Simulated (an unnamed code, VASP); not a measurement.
HfS2 in VASP and in the unnamed code

```
S Hf
1.0
     3.61835    0.00000    0.00000
    -1.80918    3.13359    0.00000
     0.00000    0.00000   23.32156
S Hf
4 2
Cartesian
  1.8092 1.0445 4.5000
  0.0000 2.0891 7.4108
  -0.3015 2.6113 10.8508
  -2.1107 3.6558 13.7616
  0.0000 0.0000 5.9554
  -2.1107 1.5668 12.3062
```

Alike in both runs: task single point; functional PBE; dispersion D3(BJ); k mesh 9 × 9 × 1; occupations gaussian, width 0.05 eV; no spin polarisation.

|  | VASP | unnamed code |
| --- | --- | --- |
| version | VASP 6.6.1 | unnamed code |
| potentials or method | VASP PAW PBE potentials, release 64 (S, Hf_pv) | scalar-relativistic, plane waves, PAW |
| plane-wave cutoff (eV) | 520 | 420 |
| valence electrons in the cell | 44 | 76 |

|  | VASP | unnamed code | unnamed code less VASP |
| --- | --- | --- | --- |
| gap on the k mesh at the Fermi level (eV) | 1.14 | 1.12 | -0.017 |
| least direct gap on the mesh (eV) | 1.98 | 1.97 | -0.012 |
| rms of the force components (eV/Å) | 0.039 | 0.015 | -0.0242 |

The two sets of potentials don't hold the same shells in valence.

Caveats: spin-orbit coupling is left out, which moves the levels of the heavy elements.

Run times:

- unnamed code: 59 s of wall time on 1 thread of an Arm Neoverse V1, started by `dft run input.yaml --threads 1 --pin off --max-ram 3072MiB --backend cpu --events-out ev --progress --plain --runs-dir out`.

Each time is that of a single run on a host shared with other jobs, which can slow it. A time includes anything else that the run computed. The unnamed code was a development build. These times show the scale of the cost.
